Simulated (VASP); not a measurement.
## SrTe: single point with PBE

SrTe:

```
Sr Te
1.0
     4.08792    0.00000    0.00000
     0.00000    4.08792    0.00000
     0.00000    0.00000    4.08792
Sr Te
1 1
Direct
  0.00000 0.00000 0.00000
  0.45108 0.45108 0.50000
```

The cell comes from a database or a generator and needn't be the stable form of this composition.

The cell isn't the ideal one: atom 2 (Te) moved by (-0.200, -0.200) A along x and y.

| Property | Result |
| --- | --- |
| Program | VASP 6.6.1 |
| Task | single point |
| Functional | PBE |
| Potentials or basis | VASP PAW PBE potentials, release 64 (Sr_sv, Te) |
| Cutoff | 520 eV |
| k mesh | 8 × 8 × 8 |
| Occupations | gaussian, width 0.05 eV |
| Spin | no spin polarisation |

```yaml
Pressure: 0.7 GPa
Largest_force: 0.335 eV/Å
Band_gap_on_the_k_mesh: 0.62 eV, direct
```

Forces on the atoms (eV/Å):
```
Sr  -0.237 -0.237  0.000
Te   0.237  0.237  0.000
```

Stress tensor (GPa, compression positive):
```
0.71 0.73 0.00
0.73 0.71 0.00
0.00 0.00 0.76
```

Levels at points of the mesh, in eV from the valence-band top:
```tsv
k point	band 5	band 6	band 7	band 8	band 9	band 10	band 11	band 12
(0.00, 0.00, 0.00)	-10.95	-0.80	-0.69	-0.65	1.12	1.31	1.80	4.74
(0.50, 0.00, 0.00)	-10.28	-4.14	-0.88	-0.80	1.90	4.13	4.78	5.03
(0.00, 0.00, 0.50)	-10.27	-4.15	-0.87	-0.79	1.90	4.07	4.41	4.96
(0.50, 0.50, 0.00)	-10.08	-2.88	-2.86	-0.04	0.63	2.97	3.19	3.38
(0.00, 0.50, 0.50)	-10.09	-2.88	-2.86	0.00	0.62	3.05	3.22	3.34
(0.50, 0.50, 0.50)	-9.63	-3.15	-3.14	-3.10	3.36	3.39	3.46	6.33
```

It took 94 s on 1 thread of Intel(R) Xeon(R) Platinum 8488C (Sapphire Rapids) (shared host), peak memory 0.25 GiB.

Caveat: spin-orbit coupling is left out, which moves the levels of the heavy elements. A k mesh can miss the band edges.
